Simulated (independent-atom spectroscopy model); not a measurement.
Electron backscattering and penetration of Nb₅Si₄Cu₄

Material: Nb₅Si₄Cu₄, density 7.382 g/cm³ (from a cell in the Crystallography Open Database). Monte Carlo simulation with 6000 electron tracks, free-atom Dirac elastic cross sections and the Joy-Luo stopping power; no straggling, secondaries or channelling.

Beam tilt 70° from the normal.

| beam (keV) | backscatter coefficient | mean exit energy / beam energy | depth holding 99 % of tracks (nm) | median deposition depth (nm) | radius holding 90 % of exits (nm) |
| --- | --- | --- | --- | --- | --- |
| 10 | 0.60 | 0.81 | 340 | 82 | 210 |
| 30 | 0.61 | 0.83 | 2100 | 550 | 1300 |
| 50 | 0.61 | 0.84 | 4900 | 1300 | 2900 |

Run: 1.9 s of CPU time on 1 thread of Intel(R) Xeon(R) Processor @ 2.60GHz (shared host), peak memory 0.87 GiB.
